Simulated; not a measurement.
Crystal: FeNi3 (Awaruite).

```
Ni Fe
1.0
     3.54500    0.00000    0.00000
     0.00000    3.54500    0.00000
     0.00000    0.00000    3.54500
Ni Fe
3 1
Direct
  0.50000 0.50000 0.00000
  0.50000 0.00000 0.50000
  0.00000 0.50000 0.50000
  0.00000 0.00000 0.00000
```

Base run:

* Program: an electronic-structure code
* Functional: PBEsol
* Potentials or basis: all-electron LAPW, scalar-relativistic
* Cutoff: 282 eV
* Density cutoff: 1129 eV
* Basis error allowed: 0.002 eV/atom
* k mesh: 8 × 8 × 8
* Occupations: fermi-dirac, width 0.05 eV
* Spin: collinear spin, ferromagnetic start
* Starting moments: [1.0, 1.0, 1.0, 3.0] μB

Its results: pressure -9.4 GPa; net moment 4.88 μB per cell; site moments Ni +0.68; Fe +2.95 μB.

Problem. After a change of settings the same cell gave: pressure -5.4 GPa; net moment 5.33 μB per cell; site moments Ni +0.77; Fe +3.24 μB. Which change was it?
A. functional from PBEsol to PBE
B. functional from PBEsol to r2SCAN
C. functional from PBEsol to LDA

Solution. B.

Not every run made on this cell is shown here.

Wall times with 4 atoms in the input: PBE band structure, 23 s; PBEsol band structure, 24 s; LDA band structure, 30 s; r2SCAN band structure, 40 s. They ran on 4 threads of Intel Xeon Platinum 8259CL (Skylake/Cascade Lake). This isn't a like-for-like benchmark. The hosts were shared, so the times are rough. The program was a development build.
